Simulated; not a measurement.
# GaN: Y on a Ga site

Level of theory: PBEsol, no spin polarisation, scalar-relativistic; plane waves to 420 eV (PAW set soft_2), k-mesh 2×2×2 shifted by half a step.

The relaxed host crystal (Kohn–Sham gap 1.88 eV):

```
Ga N
1.0
     3.18280    0.00000    0.00000
    -1.59140    2.75639    0.00000
     0.00000    0.00000    5.18520
Ga N
2 2
Direct
  0.66667 0.33333 0.49917
  0.33333 0.66667 0.99917
  0.66667 0.33333 0.87583
  0.33333 0.66667 0.37583
```

Supercell of 36 atoms, rows of the matrix [[-1,1,1],[-1,-2,1],[2,1,1]] times the cell vectors; Y on a Ga site at (0.667, 0.333, 0.499) in fractions of the cell above. Atoms are relaxed at the host's cell.

Distances from the Y atom (Å), by shell of the perfect crystal:

| shell | perfect crystal | relaxed, charge 0 |
| --- | --- | --- |
| 4 N | 1.95 | 2.16 (2.16 to 2.18) |
| 12 Ga | 3.18 | 3.22 (3.21 to 3.25) |
| 1 N | 3.23 | 3.18 |

```tsv
charge	gap of the cell on the mesh (eV)	carriers
0	3.31	none in the bands
```

On this mesh the host's own supercell has a gap of 3.24 eV.

Formation energy of the neutral defect: -0.73 eV, taking atoms from and to the elements' standard states (no corrections for gases), so it belongs to those chemical potentials alone.

A negative value doesn't mean that the atoms enter by themselves: with the elements as reservoirs, compounds of them would form first.

Caveats: semilocal functionals make gaps too small, which shifts levels too; small supercell, so energies and levels can be off by tenths of an eV; the atoms kept the symmetry of the start, so a distorted state could lie lower.

Yttrium replaces gallium as an isovalent trivalent cation, which explains why the neutral cell has no carriers in the bands. Its filled bonding states are mainly N 2p in character, while the empty Y 4d states probably lie within the conduction bands. The mesh gap of 3.31 eV, against 3.24 eV for the host supercell, gives no sign of a deep level. Both values exceed the host's 1.88 eV because the shifted mesh misses the zone centre, where GaN has its band edges, so the small difference doesn't establish a wider fundamental gap.

The larger Y ion pushes its four N neighbours out from 1.95 to about 2.16 Å, whereas the Ga shell moves only from 3.18 to 3.22 Å. The misfit is thus taken up largely by the nearest bonds and probably by bending of the surrounding Ga–N framework. The negative formation energy suggests that strong, polar Y–N bonding outweighs this strain relative to the elements. Solubility would have to be judged against rocksalt YN, which offers Y its preferred octahedral coordination.

Time and hardware: 4 of the runs behind this (inputs of 4 to 36 atoms) needed 1.8 to 29 s of wall time each, on 8 threads of Arm Neoverse V1. Among them: PBEsol single point (36 atoms), 4 s; PBEsol cell relaxation (4 atoms), 4.1 s; PBEsol relaxation (36 atoms), 29 s. Launch command: `dft run input.yaml --threads 8 --pin off --max-ram 16384MiB --backend cpu --events-out ev --progress --plain --runs-dir out`. The times give a sense of scale, and aren't a controlled comparison. The machines were shared, and the program was a development build.
